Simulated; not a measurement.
LiBr: convergence with xc grid

Input of the first run (xc grid 1); the others differ in this setting and in those tied to it:

input.yaml

```yaml
crystal:
  lattice:
    - [0.0, 2.75065, 2.75065]
    - [2.75065, 0.0, 2.75065]
    - [2.75065, 2.75065, 0.0]
  atoms:
    - { symbol: Br, position: [0.50002, 0.476984, 0.506585] }
    - { symbol: Li, position: [0.027112, -0.052722, -0.010362] }
kpoints:
  mp_grid: { grid: [5, 5, 5] }
scf:
  occupations: { method: fermi_dirac, width: 0.05 }
hamiltonian:
  xc: pbe
  pseudopotentials: { kind: all_electron, lapw: { basis_error: 0.001 } }
output:
  forces: true
  stress: true
  eigenvalues: true
basis:
  xc_grid: 1
```

Potentials or basis: all-electron LAPW, scalar-relativistic.

Command:

```console
$ dft run input.yaml --threads 1 --pin off --max-ram 3072MiB --backend cpu --events-out ev --progress --plain --runs-dir out
```

The cell isn't the ideal one: atoms moved at random, drawn with an rms of 0.1 Å.

Hardware: 1 thread of Arm Neoverse V1, with other jobs on the host.

```
xc grid  energy less the tightest run, at zero smearing (meV/atom)  SCF cycles  CPU time (s)  peak memory (GiB)
      1                                                       0.00           6           8.5               0.23
      2                                                       0.00           6           8.7               0.24
      3                                                       0.00           6           8.7               0.24
      4                                                       0.00           6           9.1               0.24
```

Against the tightest run, the energy stays within 1 meV/atom from 1 on. The tightest run that finished is the yardstick and may itself not be fully converged.
